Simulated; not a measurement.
# TiTe (P6_3/mmc): a series of runs, part 2 of 2

### 3 Projected density of states, PBEsol+U

input.yaml

```yaml
crystal:
  lattice:
    - [3.842, 0.0, 0.0]
    - [-1.921, 3.3272696013, 0.0]
    - [0.0, 0.0, 6.403]
  atoms:
    - { symbol: Te, position: [0.6666666667, 0.3333333333, 0.75] }
    - { symbol: Te, position: [0.3333333333, 0.6666666667, 0.25] }
    - { symbol: Ti, position: [0.0, 0.0, 0.5] }
    - { symbol: Ti, position: [0.0, 0.0, 0.0] }
hamiltonian:
  xc: pbesol
  pseudopotentials: { kind: paw }
  hubbard: { sites: [{ species: Ti, l: d, u_eff: 1.0 }] }
kpoints:
  mp_grid: { grid: [8, 8, 4] }
scf:
  occupations: { method: fermi_dirac, width: 0.05 }
  n_extra_bands: 10
output:
  forces: true
  stress: true
  eigenvalues: true
  dos: { projected: true, de: 0.05, nscf_kmesh: { grid: [12, 12, 6] } }
```

Potentials or basis: built-in PAW.

Launch:

```sh
$ dft run input.yaml --threads 2 --pin off --max-ram 5632MiB --backend cpu --events-out ev --progress --plain --runs-dir out
```

Wall time 8.4 s (2 threads of Intel Xeon Platinum 8259CL at 2.50GHz (Skylake/Cascade Lake), shared host); peak memory 0.54 GiB.

It converged, with:

- Free energy: -18751.1450 eV
- Pressure: 4.3 GPa
- Band gap on the k mesh: none (metal or under the smearing width)
- Density of states at the Fermi level: 4.58 states/eV per cell

Stress tensor (GPa, compression positive):
```
2.31 0.00 0.00
0.00 2.31 0.00
0.00 0.00 8.22
```

Levels at points of the mesh, in eV from the Fermi level:
```tsv
k point	band 24	band 25	band 26	band 27	band 28	band 29	band 30	band 31	band 32	band 33
(0.00, 0.00, 0.00)	-1.68	-1.14	-0.93	-0.93	-0.58	-0.58	-0.38	-0.38	0.93	0.93
(0.00, 0.00, -0.50)	-2.90	-2.90	-2.90	-0.07	-0.07	-0.07	-0.07	0.26	0.26	2.56
(0.00, -0.50, 0.00)	-4.56	-3.84	-3.10	-1.92	-0.10	0.59	0.70	0.80	1.11	1.37
(0.00, -0.50, -0.50)	-3.85	-3.50	-3.50	-0.94	-0.94	0.85	0.85	1.05	1.05	1.78
```

States per cell in windows of 1 eV (zero at the Fermi level; states under -8 eV left out):
```
from (eV)  total  Ti 3d  Te 5p  Ti 4s  Te 5s  Ti 3s  Ti 3p
     -8.0   0.02   0.00   0.01   0.00   0.00   0.00   0.00
     -7.0   2.11   0.24   1.47   0.29   0.05   0.04   0.02
     -6.0   1.73   0.25   1.25   0.13   0.06   0.02   0.01
     -5.0   3.05   0.58   2.25   0.10   0.03   0.01   0.03
     -4.0   4.34   1.33   2.89   0.02   0.02   0.00   0.02
     -3.0   0.69   0.25   0.42   0.00   0.00   0.00   0.00
     -2.0   1.03   0.86   0.10   0.01   0.00   0.00   0.00
     -1.0   3.23   2.85   0.11   0.05   0.01   0.00   0.00
      0.0   6.40   5.71   0.33   0.11   0.05   0.00   0.00
      1.0   4.55   3.66   0.49   0.12   0.14   0.00   0.00
      2.0   4.16   2.44   0.86   0.28   0.19   0.01   0.00
      3.0   1.38   0.53   0.33   0.20   0.02   0.01   0.00
      4.0   2.03   0.25   0.24   0.43   0.03   0.02   0.00
      5.0   1.20   0.09   0.11   0.19   0.05   0.01   0.00
      6.0   0.08   0.01   0.00   0.00   0.00   0.00   0.00
      7.0   0.00   0.00   0.00   0.00   0.00   0.00   0.00
```

Eigenvalues of the final occupation matrices:
```csv
site,spin,trace,eigenvalues
site 1,1,1.60,0.27 0.27 0.35 0.35 0.35
site 2,1,1.60,0.27 0.27 0.35 0.35 0.35
```

Caveat: U without spin polarisation on a metal has little footing; the PAW data sets come from PBE, with cores solved anew for the run's functional, which leaves a small shift of forces and pressure; the U is typed as a test and isn't derived for this compound; the density of states is complete only up to the lowest level of the last band computed. The run has no spin-orbit coupling, so splittings on Te are missing.

### 4 Projected density of states, PBEsol+U

input.yaml: that of step 3 with these lines changed.

```diff
@@ -13,3 +13,3 @@
   pseudopotentials: { kind: paw }
-  hubbard: { sites: [{ species: Ti, l: d, u_eff: 1.0 }] }
+  hubbard: { sites: [{ species: Ti, l: d, u_eff: 2.0 }] }
 kpoints:
```

Potentials or basis: built-in PAW.

Launch:

```sh
$ dft run input.yaml --threads 2 --pin off --max-ram 5632MiB --backend cpu --events-out ev --progress --plain --runs-dir out
```

The program printed:

```text
Warning: RAYON_NUM_THREADS=2 ignored (pool sized by the plan → 2); use --threads N
Te: projections on atomic orbitals take those of the free atom [Kr] 4d10 5s2 5p4, of charge +0.00 (hamiltonian.pseudopotentials.projection_atoms); the dataset's partial waves leave at most 7.8e-6 of an orbital's norm unspanned inside its sphere
Ti: projections on atomic orbitals take those of the free atom [Ne] 3s2 3p6 3d2 4s2, of charge +0.00 (hamiltonian.pseudopotentials.projection_atoms); the dataset's partial waves leave at most 4.1e-7 of an orbital's norm unspanned inside its sphere
scf.n_extra_bands = 10 over 28 filled bands (N_el = 56.0): the run solves 38 bands
Engine: dft, x86_64-unknown-linux-gnu
Pseudopotentials: kind: paw
Pseudopotential: Te, paw, valence charge 16, recommended cutoff 420 eV (normal), Te.paw
Pseudopotential: Ti, paw, valence charge 12, recommended cutoff 420 eV (normal), Ti.paw
Functional definition: PBEsol
  exchange = pbesol_x
  correlation = pbesol_c
Crystal: 4 atoms, lattice volume = 81.852 Å³
Basis set: ecut = 420 eV, 1617 PW (Γ), exchange–correlation on 54×54×90 points (8 copies of the dense FFT grid, shifted against one another)
Bands: 38, of which v1, the nominal top of the filled ones, is band 28 counted from 1 (27 counted from 0)
Symmetry: 24 space group operations
Space group: P63/mmc (ITA 194), of the structure as read, at distance tolerance 4.3e-5 Å
k-points: 30 of 256
Non-local potential: Te, projectors of the file, l = 0: 2, l = 1: 2, l = 2: 2, l = 3: 2
Non-local potential: Ti, projectors of the file, l = 0: 3, l = 1: 2, l = 2: 3, l = 3: 1
PAW form: soft (Blöchl's): semilocal exchange-correlation on the pseudo side does not see the compensation charge
PAW frozen core: Te, regenerated for the run's functional, and the local potential with it (the file was generated under x = pbe(κ = 0.804, μ = 0.2195149727645171), c = pbe(β = 0.06672455060314922))
PAW frozen core: Ti, regenerated for the run's functional, and the local potential with it (the file was generated under x = pbe(κ = 0.804, μ = 0.2195149727645171), c = pbe(β = 0.06672455060314922))
PAW one-centre angular grid: Te, 590 points (default); XC on 64 Gauss nodes
PAW one-centre angular grid: Ti, 590 points (default); XC on 64 Gauss nodes
Initial density: superposition of atomic densities (chi_scale 0.1, normalization cell, long waves of neutral atoms under a Hubbard term (reshape's long-wave potential 0.00 eV rms, cloud 2.98 Å wide))
Initial wavefunctions: pseudopotential atomic-orbital guess
Functional: x = pbesol(κ = 0.804, μ = 0.12345679012345678), c = pbesol(β = 0.046)
[... 16 lines left out ...]
Internal energy: -18748.960385 eV  (E = F + TS)
E sigma→0 (E₀):  -18748.976480 eV
Entropy (-TS):   -0.032190 eV (-8.047 meV/atom)
Fermi energy:    14.678445 eV
--- Per-component energies (eV) ---
  E_band       = -675.473463
  E_kinetic    = 915.860234
  E_local      = -3575.381057  (includes V_loc(G=0)·N_el)
  E_nonlocal   = -592.254968
  E_hartree    = 2069.335789
  E_xc         = -444.578234
  E_vxc        = -457.471709  (∫ρ·V_xc dr)
  E_hubbard    = 4.286409  (on-site DFT+U / exact-exchange correction)
  E_vhub       = 2.235614  (the Hubbard potential's part of the band-sum identity)
  E_paw        = -11218.327995  (= ΣΔE_a)
  E_vpaw       = -1107.128411  (= ΣTr[D̂ρ^β])
  E_aug_tail   = -0.000195  (compensation charges beyond the density's cutoff)
  E_ewald      = -5908.928768
  E_core_change = 1.028399  (= ΣΔE_core)
  E_smearing   = -0.032190  (= −TS)
  E_closure    = -0.000000  (closes the sum)
  Σ components = -18748.992575   (vs F -18748.992575, Δ=0.00e0)
--- Forces (eV/Å), atoms counted from 1 ---
  atom   1  Te    -0.00000000    -0.00000000     0.00000000
  atom   2  Te    -0.00000000     0.00000000    -0.00000000
  atom   3  Ti     0.00000000    -0.00000000     0.00000000
  atom   4  Ti     0.00000000    -0.00000000    -0.00000000
  max |Σ_I F_I| component: 9.25e-18 eV/Å
--- Stress (GPa, compression-positive) ---
        3.141581       0.000000       0.000000
        0.000000       3.141581       0.000000
        0.000000       0.000000       9.340074
  P = ⅓ Tr σ = 5.2077 GPa (52.077 kbar)
--- Band table (eV; the first three rows and the last of 30) ---
  k-point 0: bands = ["-42.8006", "-42.7858", "-23.0398", "-23.0398", "-23.0373", "-23.0373", "-23.0214", "-23.0214", "-23.0144", "-23.0144", "-23.0137", "-23.0127", "-19.2449", "-19.2449", "-19.2264", "-19.2264", "-19.1935", "-19.0247", "0.4864", "2.2525", "7.4005", "10.9724", "10.9724", "13.0199", "13.4861", "13.6983", "13.6983", "14.0816", "14.0816", "14.3706", "14.3706", "15.5951", "15.5951", "16.9370", "17.4611", "18.7672", "18.7672", "18.9235"]
  k-point 1: bands = ["-42.7986", "-42.7882", "-23.0399", "-23.0399", "-23.0383", "-23.0383", "-23.0196", "-23.0196", "-23.0149", "-23.0149", "-23.0135", "-23.0128", "-19.2422", "-19.2422", "-19.2291", "-19.2291", "-19.1689", "-19.0496", "0.6765", "1.8838", "8.1127", "11.1811", "11.1811", "11.7274", "12.7525", "12.7525", "14.0590", "14.2226", "14.2226", "14.9221", "14.9221", "15.9442", "15.9442", "16.0442", "18.2084", "18.3502", "18.3502", "19.8118"]
  k-point 2: bands = ["-42.7935", "-42.7935", "-23.0397", "-23.0397", "-23.0397", "-23.0397", "-23.0167", "-23.0167", "-23.0167", "-23.0167", "-23.0132", "-23.0132", "-19.2357", "-19.2357", "-19.2357", "-19.2357", "-19.1094", "-19.1094", "1.2023", "1.2023", "9.7786", "9.7786", "11.7925", "11.7925", "11.7925", "11.7925", "14.5926", "14.5926", "14.5926", "14.5926", "14.9274", "14.9274", "17.2457", "17.2457", "17.2457", "17.2457", "19.2378", "19.2378"]
  k-point 29: bands = ["-42.7910", "-42.7910", "-23.0444", "-23.0444", "-23.0403", "-23.0403", "-23.0134", "-23.0134", "-23.0097", "-23.0097", "-23.0075", "-23.0075", "-19.2758", "-19.2758", "-19.2598", "-19.2598", "-19.0894", "-19.0894", "2.5020", "2.5020", "8.4882", "8.4882", "9.5997", "9.5997", "10.8940", "10.8940", "14.2606", "14.2606", "15.1875", "15.1875", "15.7403", "15.7403", "16.1447", "16.1447", "18.1706", "18.1706", "18.8691", "18.8691"]
Occupation matrices written to <dir>
```

Wall time 8.6 s (2 threads of Intel Xeon Platinum 8259CL at 2.50GHz (Skylake/Cascade Lake), shared host); peak memory 0.54 GiB.

Results:

| Item | Value |
| --- | --- |
| Free energy | -18748.9926 eV |
| Pressure | 5.2 GPa |
| Band gap on the k mesh | none (metal or under the smearing width) |
| Density of states at the Fermi level | 4.52 states/eV per cell |

States per cell in windows of 1 eV (zero at the Fermi level; states under -8 eV left out):
```
from (eV)  total  Ti 3d  Te 5p  Ti 4s  Te 5s  Ti 3s  Ti 3p
     -8.0   0.01   0.00   0.01   0.00   0.00   0.00   0.00
     -7.0   1.91   0.21   1.33   0.27   0.05   0.03   0.01
     -6.0   1.83   0.25   1.32   0.15   0.07   0.02   0.02
     -5.0   2.73   0.47   2.05   0.10   0.04   0.01   0.02
     -4.0   4.62   1.36   3.12   0.03   0.02   0.00   0.02
     -3.0   0.82   0.29   0.52   0.00   0.00   0.00   0.00
     -2.0   0.84   0.68   0.10   0.01   0.00   0.00   0.00
     -1.0   2.96   2.61   0.10   0.05   0.01   0.00   0.00
      0.0   6.10   5.46   0.30   0.10   0.04   0.00   0.00
      1.0   4.85   4.02   0.44   0.13   0.12   0.00   0.00
      2.0   4.34   2.63   0.82   0.29   0.21   0.01   0.00
      3.0   1.60   0.68   0.40   0.20   0.03   0.01   0.00
      4.0   2.03   0.28   0.25   0.43   0.03   0.02   0.00
      5.0   1.27   0.10   0.12   0.20   0.05   0.01   0.00
      6.0   0.08   0.01   0.01   0.00   0.00   0.00   0.00
      7.0   0.01   0.00   0.00   0.00   0.00   0.00   0.00
```

Eigenvalues of the final occupation matrices:
| site | spin | trace | eigenvalues |
| --- | --- | --- | --- |
| site 1 | 1 | 1.58 | 0.26 0.26 0.35 0.36 0.36 |
| site 2 | 1 | 1.58 | 0.26 0.26 0.35 0.36 0.36 |

Caveat: U without spin polarisation on a metal has little footing; the PAW data sets come from PBE, with cores solved anew for the run's functional, which leaves a small shift of forces and pressure; the U is typed as a test and isn't derived for this compound; the density of states is complete only up to the lowest level of the last band computed. The run has no spin-orbit coupling, so splittings on Te are missing.

### 5 Summary

```tsv
level	U	hubbard projectors	double counting	gap on the mesh (eV)	pressure (GPa)
PBEsol	-	-	-	none	3.4
PBEsol+U	Ti d U = 1 eV	ortho-atomic (the default)	fll (the default)	none	4.3
PBEsol+U	Ti d U = 2 eV	ortho-atomic (the default)	fll (the default)	none	5.2
```

Alike in all rows: task projected density of states; potentials or basis built-in PAW; no spin polarisation; cell as given; k mesh 8 × 8 × 4; cutoff (eV) 420; smearing fermi-dirac 0.05 eV.

Every run on the cell as given and a fine mesh finds a metal. The pressure there spans 3.4 GPa (PBEsol) to 5.2 GPa (PBEsol+U); a positive pressure means that this level wants a larger cell, a negative one a smaller.

Caveats: the PAW data sets come from PBE, with cores solved anew for the run's functional, which leaves a small shift of forces and pressure; the density of states is complete only up to the lowest level of the last band computed; U without spin polarisation on a metal has little footing (some runs); the U is typed as a test and isn't derived for this compound (some runs).

Total energies depend on the potentials used, so only differences within one code and one set of settings carry meaning.
